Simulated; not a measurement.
The system is TlFe2S2.

```
Tl Fe S
1.0
    -1.81301    1.81301    7.26446
     1.81301   -1.81301    7.26446
     1.81301    1.81301   -7.26446
Tl Fe S
1 2 2
Direct
  0.00000 0.00000 0.00000
  0.25000 0.75000 0.50000
  0.75000 0.25000 0.50000
  0.35272 0.35272 0.00000
  0.64728 0.64728 0.00000
```

The cell comes from a database or a generator and needn't be the stable form of this composition.

```yaml
Program: an electronic-structure code
Task: relaxation of cell and atoms
Functional: r2SCAN
Dispersion: rVV10
Potentials_or_basis: built-in PAW
Cutoff: "500 eV (not typed: the program's choice for these potentials)"
k_mesh: 7 × 7 × 7
Occupations: fermi-dirac, width 0.05 eV
Spin: collinear spin, ferromagnetic start
Starting_moments: "[0.0, 3.0, 3.0, 0.0, 0.0] μB"
```

At the start: volume 19.10 Å³/atom.

How do energy, volume and symmetry change on relaxing?

It ends after 5 steps and the volume is 19.20 Å³/atom (+0.5 %); space group I4/mmm (No. 139, to 0.05 Å); moment 6.98 μB per cell.

Step by step:
| step | energy change (eV) | largest force (eV/Å) | volume (Å³) |
| --- | --- | --- | --- |
| 1 | 0.0000 | 0.4384 | 95.51 |
| 2 | -0.0454 | 0.2046 | 94.81 |
| 3 | -0.0611 | 0.0552 | 96.65 |
| 4 | -0.0637 | 0.0011 | 95.99 |
| 5 | -0.0640 | 0.0011 | 95.99 |

Final structure:
```cif
data_structure
_symmetry_space_group_name_H-M 'P 1'
_symmetry_Int_Tables_number 1
_cell_length_a 7.4379
_cell_length_b 7.4379
_cell_length_c 7.4379
_cell_angle_alpha 151.085
_cell_angle_beta 151.085
_cell_angle_gamma 41.352
_cell_volume 95.99
loop_
_atom_site_label
_atom_site_type_symbol
_atom_site_fract_x
_atom_site_fract_y
_atom_site_fract_z
_atom_site_occupancy
Tl1 Tl 0.00000 0.00000 0.00000 1
Fe1 Fe 0.25000 0.75000 0.50000 1
Fe2 Fe 0.75000 0.25000 0.50000 1
S1 S 0.35652 0.35652 0.00000 1
S2 S 0.64348 0.64348 0.00000 1
```

Caveat: the magnetic or orbital state may not be the lowest; the plane-wave basis is chosen anew once the cell has moved, so the energies of steps on either side of that aren't comparable; only a ferromagnetic start was run, and an antiferromagnetic order may lie lower in energy; pairwise dispersion overbinds metals, which lowers pressure and volume; the PAW data sets come from PBE, with cores solved anew for the run's functional, which leaves a small shift of forces and pressure.

Time and hardware: the run behind this (5 atoms in its input) needed 3.6 min (wall time) on 2 threads of Intel Xeon at 2.7 GHz, with a peak memory of 0.95 GiB. The command was `dft run input.yaml --threads 2 --pin off --max-ram 5632MiB --backend cpu --events-out ev --progress --plain --runs-dir out`. The host was shared, so the time is rough. The program was a development build.
